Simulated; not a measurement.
**EuS: the effect of functional**

Crystal: EuS.

```
CELL_PARAMETERS angstrom
0.00000 2.99823 2.99823
2.99823 0.00000 2.99823
2.99823 2.99823 0.00000
ATOMIC_POSITIONS crystal
Eu 0.00000 0.00000 0.00000
S 0.50000 0.50000 0.50000
```

The cell isn't the ideal one: volume scaled by 1.02.

Alike in all runs:

- Program: an electronic-structure code
- Task: single point
- Potentials or basis: all-electron LAPW, scalar-relativistic
- Cutoff: 204 eV (chosen from the basis error)
- Basis error allowed: 0.001 eV/atom
- k mesh: 8 × 8 × 8
- Occupations: fermi-dirac, width 0.05 eV
- Spin: collinear spin, ferromagnetic start
- Starting moments: [7.0, 0.0] μB

```tsv
functional	pressure (GPa)	moment (μB)
LDA	-7.9	6.97
PBEsol	-6.0	6.98
r2SCAN	?	?
```

Problem. What does the run with functional r2SCAN give?

Solution. Pressure -2.9 GPa; moment 7.00 μB.

Caveats: an open f shell can end in a state above the lowest; a cell with one magnetic atom can't hold antiferromagnetic order, which such compounds often take.

Time and hardware: 3 timed runs behind this (inputs of 2 atoms) took 8.9 to 20 s of wall time each, on 2 threads of Intel Xeon Platinum 8488C (Sapphire Rapids). The hosts were shared, so the times are rough. The program was a development build.
